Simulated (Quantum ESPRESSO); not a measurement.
# MgSe (Fm-3m) in Quantum ESPRESSO: relaxation of the atoms with rPW86PBE+rVV10

Aim: the relaxation of the atoms of MgSe with rPW86PBE+rVV10.

All numbers are computed with Quantum ESPRESSO 7.5; they aren't measurements. Logs are shortened: lines on timing, memory, paths and dates and some standing lists are left out, and cuts for length are marked.

### Step 1. The undisturbed crystal

It takes space group Fm-3m (No. 225, cubic). The conventional cell has a = 5.451 Å, b = 5.451 Å, c = 5.451 Å, α = 90.00°, β = 90.00°, γ = 90.00°. Around Se (site symmetry m-3m) lie 6 Mg at 2.73 Å. Mg (site symmetry m-3m) is surrounded by 6 Se at 2.73 Å.

### Step 2. Relaxation of the atoms, rPW86PBE+rVV10 (atoms moved at random, drawn with an rms of 0.02 Å)

The input, pw.in:

```
&CONTROL
  calculation = 'relax'
  prefix = 'pwscf'
  outdir = './tmp'
  pseudo_dir = './pseudo'
  tprnfor = .true.
  disk_io = 'low'
  nstep = 40
  forc_conv_thr = 0.0004
  etot_conv_thr = 1d-05
/
&SYSTEM
  ibrav = 0
  nat = 2
  ntyp = 2
  ecutwfc = 70
  nbnd = 14
  input_dft = 'rvv10'
  occupations = 'smearing'
  smearing = 'fd'
  degauss = 0.00183747
/
&ELECTRONS
  conv_thr = 4d-10
  electron_maxstep = 120
  mixing_beta = 0.5
/
&IONS
  ion_dynamics = 'bfgs'
/
ATOMIC_SPECIES
Se    78.9710 Se_ONCV_PBE-1.2.upf
Mg    24.3050 Mg_ONCV_PBE-1.2.upf
CELL_PARAMETERS bohr
   0.0000000000    5.1504485527    5.1504485527
   5.1504485527    0.0000000000    5.1504485527
   5.1504485527    5.1504485527    0.0000000000
ATOMIC_POSITIONS bohr
Se     5.1622173276    5.1851934786    5.1384943616
Mg     0.0173003567    0.0005047440    0.0045066425
K_POINTS automatic
7 7 7 1 1 1
```

Potentials or basis: SG15 PBE 1.2.

Command:

```sh
$ OMP_NUM_THREADS=1 pw.x -in pw.in > pw.out
```

pw.out:

```text
This program is part of the open-source Quantum ESPRESSO suite
     for quantum simulation of materials; please cite
         "P. Giannozzi et al., J. Phys.:Condens. Matter 21 395502 (2009);
         "P. Giannozzi et al., J. Phys.:Condens. Matter 29 465901 (2017);
         "P. Giannozzi et al., J. Chem. Phys. 152 154105 (2020);
     in publications or presentations arising from this work. More details at

     IMPORTANT: XC functional enforced from input :
     Exchange-correlation= RVV10
                           (   1   4  13   4  26   0   0)
     Any further DFT definition will be discarded
     Please, verify this is what you really want

     G-vector sticks info
     --------------------
     sticks:   dense  smooth     PW     G-vecs:    dense   smooth      PW
     Sum        1027    1027    313                21595    21595    3695

     Using Slab Decomposition

     bravais-lattice index     =            0
     lattice parameter (alat)  =       7.2838  a.u.
     unit-cell volume          =     273.2531 (a.u.)^3
     number of atoms/cell      =            2
     number of atomic types    =            2
     number of electrons       =        16.00
     number of Kohn-Sham states=           14
     kinetic-energy cutoff     =      70.0000  Ry
     charge density cutoff     =     280.0000  Ry
     scf convergence threshold =      4.0E-10
     mixing beta               =       0.5000
     number of iterations used =            8  plain     mixing
     energy convergence thresh.=      1.0E-05
     force convergence thresh. =      4.0E-04
     Exchange-correlation= RVV10
                           (   1   4  13   4  26   0   0)
     nstep                     =           40

     celldm(1)=   7.283834  celldm(2)=   0.000000  celldm(3)=   0.000000
     celldm(4)=   0.000000  celldm(5)=   0.000000  celldm(6)=   0.000000

     crystal axes: (cart. coord. in units of alat)
               a(1) = (   0.000000   0.707107   0.707107 )
               a(2) = (   0.707107   0.000000   0.707107 )
               a(3) = (   0.707107   0.707107   0.000000 )

     reciprocal axes: (cart. coord. in units 2 pi/alat)
               b(1) = ( -0.707107  0.707107  0.707107 )
               b(2) = (  0.707107 -0.707107  0.707107 )
               b(3) = (  0.707107  0.707107 -0.707107 )

     PseudoPot. # 1 for Se read from file:
     Se_ONCV_PBE-1.2.upf
     Pseudo is Norm-conserving, Zval =  6.0
     Generated using ONCVPSP code by D. R. Hamann
     Using radial grid of  602 points,  6 beta functions with:
                l(1) =   0
                l(2) =   0
                l(3) =   1
                l(4) =   1
                l(5) =   2
                l(6) =   2

     PseudoPot. # 2 for Mg read from file:
     Mg_ONCV_PBE-1.2.upf
     Pseudo is Norm-conserving, Zval = 10.0
     Generated using ONCVPSP code by D. R. Hamann
     Using radial grid of  602 points,  4 beta functions with:
                l(1) =   0
                l(2) =   0
                l(3) =   1
                l(4) =   1

     atomic species   valence    mass     pseudopotential
     Se                6.00    78.97100     Se( 1.00)
     Mg               10.00    24.30500     Mg( 1.00)

     No symmetry found

   Cartesian axes

     site n.     atom                  positions (alat units)
         1        Se     tau(   1) = (   0.7087225   0.7118769   0.7054656  )
         2        Mg     tau(   2) = (   0.0023752   0.0000693   0.0006187  )

     number of k points=   688  Fermi-Dirac smearing, width (Ry)=  0.0018

     Number of k-points >= 100: set verbosity='high' to print them.

     Dense  grid:    21595 G-vectors     FFT dimensions: (  40,  40,  40)

     Initial potential from superposition of free atoms

     starting charge      15.9167, renormalised to      16.0000

Carrying out rVV10 run using the following parameters:
Nqs =      20    Nr_points =    1024   r_max =   100.000
b_value =  6.30000    beta =  0.00901
     q_mesh =  0.00010000  0.00030000  0.00058939  0.00100810
               0.00161396  0.00249058  0.00375900  0.00559430
               0.00824984  0.01209221  0.01765183  0.02569619
               0.03733578  0.05417739  0.07854596  0.11380545
               0.16482331  0.23864234  0.34545298  0.50000000

Gradients computed in Reciprocal space

     Starting wfcs are random

     Self-consistent Calculation

     iteration #  1     ecut=    70.00 Ry     beta= 0.50
     Davidson diagonalization with overlap
     ethr =  1.00E-02,  avg # of iterations =  8.0

     Threshold (ethr) on eigenvalues was too large:
     Diagonalizing with lowered threshold

     Davidson diagonalization with overlap
     ethr =  5.67E-04,  avg # of iterations =  1.5
[... 69 lines left out ...]
     Forces acting on atoms (cartesian axes, Ry/au):

     atom    1 type  1   force =     0.00026690   -0.00166019    0.00079600
     atom    2 type  2   force =    -0.00026690    0.00166019   -0.00079600

     Total force =     0.002631     Total SCF correction =     0.000003

     BFGS Geometry Optimization
     Energy error            =      6.9E-06 Ry
     Gradient error          =      1.7E-03 Ry/Bohr

     number of scf cycles    =   1
     number of bfgs steps    =   0

     energy             new  =    -127.8689264720 Ry

     new trust radius        =       0.0018604003 bohr
     new conv_thr            =       0.0000000004 Ry

ATOMIC_POSITIONS (bohr)
Se               5.1624842254        5.1835332869        5.1392903630
Mg               0.0170334589        0.0021649357        0.0037106411

     NEW-OLD atomic charge density approx. for the potential

     Self-consistent Calculation

     iteration #  1     ecut=    70.00 Ry     beta= 0.50
     Davidson diagonalization with overlap
     ethr =  1.00E-06,  avg # of iterations =  3.0

     Threshold (ethr) on eigenvalues was too large:
     Diagonalizing with lowered threshold

     Davidson diagonalization with overlap
     ethr =  1.19E-09,  avg # of iterations =  2.7
[... 43 lines left out ...]
     atom    1 type  1   force =     0.00024095   -0.00149732    0.00071855
     atom    2 type  2   force =    -0.00024095    0.00149732   -0.00071855

     Total force =     0.002373     Total SCF correction =     0.000007
     Energy error            =      6.6E-06 Ry
     Gradient error          =      1.5E-03 Ry/Bohr

     number of scf cycles    =   2
     number of bfgs steps    =   1

     energy             old  =    -127.8689264720 Ry
     energy             new  =    -127.8689330582 Ry

     CASE: energy            _new < energy            _old

     WARNING: bfgs curvature condition failed, Theta= 0.887
     new trust radius        =       0.0020464403 bohr
     new conv_thr            =            4.0E-12 Ry

ATOMIC_POSITIONS (bohr)
Se               5.1627780035        5.1817073465        5.1401664646
Mg               0.0167396808        0.0039908761        0.0028345395

     NEW-OLD atomic charge density approx. for the potential

     Self-consistent Calculation

     iteration #  1     ecut=    70.00 Ry     beta= 0.50
     Davidson diagonalization with overlap
     ethr =  1.00E-06,  avg # of iterations =  3.0

     Threshold (ethr) on eigenvalues was too large:
     Diagonalizing with lowered threshold

     Davidson diagonalization with overlap
     ethr =  1.45E-09,  avg # of iterations =  2.7
[... 50 lines left out ...]
     atom    1 type  1   force =     0.00021269   -0.00132103    0.00063421
     atom    2 type  2   force =    -0.00021269    0.00132103   -0.00063421

     Total force =     0.002094     Total SCF correction =     0.000001
     Energy error            =      6.5E-06 Ry
     Gradient error          =      1.3E-03 Ry/Bohr

     number of scf cycles    =   3
     number of bfgs steps    =   2

     energy             old  =    -127.8689330582 Ry
     energy             new  =    -127.8689395271 Ry

     CASE: energy            _new < energy            _old

     new trust radius        =       0.0030696605 bohr
     new conv_thr            =            4.0E-12 Ry

ATOMIC_POSITIONS (bohr)
Se               5.1632188287        5.1789686305        5.1414809696
Mg               0.0162988556        0.0067295921        0.0015200345

     NEW-OLD atomic charge density approx. for the potential

     Self-consistent Calculation

     iteration #  1     ecut=    70.00 Ry     beta= 0.50
     Davidson diagonalization with overlap
     ethr =  1.00E-06,  avg # of iterations =  3.0

     Threshold (ethr) on eigenvalues was too large:
     Diagonalizing with lowered threshold

     Davidson diagonalization with overlap
     ethr =  3.42E-09,  avg # of iterations =  2.6
[... 57 lines left out ...]
     atom    1 type  1   force =     0.00017012   -0.00105562    0.00050728
     atom    2 type  2   force =    -0.00017012    0.00105562   -0.00050728

     Total force =     0.001674     Total SCF correction =     0.000002
     Energy error            =      8.2E-06 Ry
     Gradient error          =      1.1E-03 Ry/Bohr

     number of scf cycles    =   4
     number of bfgs steps    =   3

     energy             old  =    -127.8689395271 Ry
     energy             new  =    -127.8689477072 Ry

     CASE: energy            _new < energy            _old

     new trust radius        =       0.0046044907 bohr
     new conv_thr            =            4.0E-12 Ry

ATOMIC_POSITIONS (bohr)
Se               5.1638803108        5.1748609517        5.1434534681
Mg               0.0156373735        0.0108372709       -0.0004524640

     NEW-OLD atomic charge density approx. for the potential

     Self-consistent Calculation

     iteration #  1     ecut=    70.00 Ry     beta= 0.50
     Davidson diagonalization with overlap
     ethr =  1.00E-06,  avg # of iterations =  3.0

     Threshold (ethr) on eigenvalues was too large:
     Diagonalizing with lowered threshold

     Davidson diagonalization with overlap
     ethr =  7.69E-09,  avg # of iterations =  2.3
[... 57 lines left out ...]
     atom    1 type  1   force =     0.00010612   -0.00065753    0.00031651
     atom    2 type  2   force =    -0.00010612    0.00065753   -0.00031651

     Total force =     0.001043     Total SCF correction =     0.000004
     Energy error            =      8.8E-06 Ry
     Gradient error          =      6.6E-04 Ry/Bohr

     number of scf cycles    =   5
     number of bfgs steps    =   4

     energy             old  =    -127.8689477072 Ry
     energy             new  =    -127.8689565535 Ry

     CASE: energy            _new < energy            _old

     new trust radius        =       0.0069067360 bohr
     new conv_thr            =            4.0E-12 Ry

ATOMIC_POSITIONS (bohr)
Se               5.1648728223        5.1686999669        5.1464132301
Mg               0.0146448620        0.0169982557       -0.0034122260

     NEW-OLD atomic charge density approx. for the potential

     Self-consistent Calculation

     iteration #  1     ecut=    70.00 Ry     beta= 0.50
     Davidson diagonalization with overlap
     ethr =  1.00E-06,  avg # of iterations =  3.0

     Threshold (ethr) on eigenvalues was too large:
     Diagonalizing with lowered threshold

     Davidson diagonalization with overlap
     ethr =  1.87E-08,  avg # of iterations =  1.6
[... 57 lines left out ...]
     atom    1 type  1   force =     0.00001005   -0.00006103    0.00003018
     atom    2 type  2   force =    -0.00001005    0.00006103   -0.00003018

     Total force =     0.000097     Total SCF correction =     0.000007
     Energy error            =      5.6E-06 Ry
     Gradient error          =      6.1E-05 Ry/Bohr

     bfgs converged in   6 scf cycles and   5 bfgs steps
     (criteria: energy <  1.0E-05 Ry, force <  4.0E-04 Ry/Bohr)

     End of BFGS Geometry Optimization

     Final energy             =    -127.8689621253 Ry

Begin final coordinates

ATOMIC_POSITIONS (bohr)
Se               5.1648728223        5.1686999669        5.1464132301
Mg               0.0146448620        0.0169982557       -0.0034122260
End final coordinates

=------------------------------------------------------------------------------=
   JOB DONE.
=------------------------------------------------------------------------------=
```

It took 20 min on 1 thread of Arm Neoverse V2, shared host; peak memory 0.48 GiB.

What came out:

* Free energy: -1739.7459 eV
* Energy gained by relaxing: 0.2 meV/atom
* Ionic steps: 6

The path:
```tsv
step	energy change (eV)	largest force (eV/Å)
1	0.0000	0.0478
2	-0.0001	0.0431
3	-0.0002	0.0381
4	-0.0003	0.0304
5	-0.0004	0.0190
6	-0.0005	0.0018
```

Final structure:
```xyz
2
Lattice="0.0000 2.7255 2.7255 2.7255 0.0000 2.7255 2.7255 2.7255 0.0000" Properties=species:S:1:pos:R:3 pbc="T T T"
Se    2.7331    2.7352    2.7234
Mg    0.0077    0.0090   -0.0018
```

Levels at points of the mesh, in eV from the valence-band top:
```tsv
k point	band 4	band 5	band 6	band 7	band 8	band 9	band 10	band 11	band 12	band 13
(-0.50, -0.50, -0.50)	-42.18	-11.80	-4.86	-0.53	-0.53	3.98	6.19	6.19	8.65	11.61
(0.00, 0.00, 0.50)	-42.18	-11.80	-4.86	-0.53	-0.53	3.98	6.19	6.19	8.65	11.61
(0.00, 0.50, 0.00)	-42.18	-11.80	-4.86	-0.53	-0.53	3.98	6.19	6.19	8.65	11.61
(0.50, 0.00, 0.00)	-42.18	-11.80	-4.86	-0.53	-0.53	3.98	6.19	6.19	8.65	11.61
```

Caveat: the potentials were made for another functional, which shifts forces and pressure.
